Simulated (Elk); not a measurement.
Structure from Materials Project entry mp-545619 (possibly hypothetical), not relaxed further. The listed cell was then made from it by scaling, straining or moving an atom.

A run on HgO: DFT, PBE, all-electron APW+lo, Dirac cores, scalar-relativistic bands (Elk 11.2.3 with local patches). The input:

```
tasks
  0
  110
  115

xctype
  20

rgkmax
  8.0

gmaxvr
  16.0

lmaxapw
  10

lmaxo
  7

lmaxi
  3

nrmtscf
  2.0

nempty
  8

epspot
  1e-06

epsengy
  1e-05

maxscl
  120

hmaxvr
  6.0

lradstp
  4

swidth
  0.001

tforce
  .true.

sppath
  './'

avec
  0.00000000000 4.69260655687 4.69260655687
  4.69260655687 0.00000000000 4.69260655687
  4.69260655687 4.69260655687 0.00000000000

atoms
  2
  'Hg.in'
  1
  0.000000000000 0.000000000000 0.000000000000   0.000 0.000 0.000
  'O.in'
  1
  0.500000000000 0.500000000000 0.500000000000   0.000 0.000 0.000

ngridk
  12 12 12
```

Sphere radii set in the species files: O 1.68, Hg 2.61 bohr.

Total energy and RMS change of the potential by loop:

```tsv
loop	E (Ha)	RMS ΔV (Ha)
1	-19737.422241	–
2	-19737.756635	8.59e-01
3	-19742.987871	8.43e-01
4	-19740.468278	3.99e-01
5	-19738.343796	1.44e-01
```

Messages:

```
Error(dsygvxi): diagonalisation failed
 DSYGVX returned INFO = 326
```

Question: Did this run give a result to trust?

Answer: No result was made: Error(dsygvxi): diagonalisation failed DSYGVX returned INFO = 326.

Time and hardware: the Elk run behind this (2 atoms in its input) lasted 15 s of wall time on one thread of Arm Neoverse N1. The command was `OMP_NUM_THREADS=1 elk`. The host was shared with other jobs, which can slow a run.
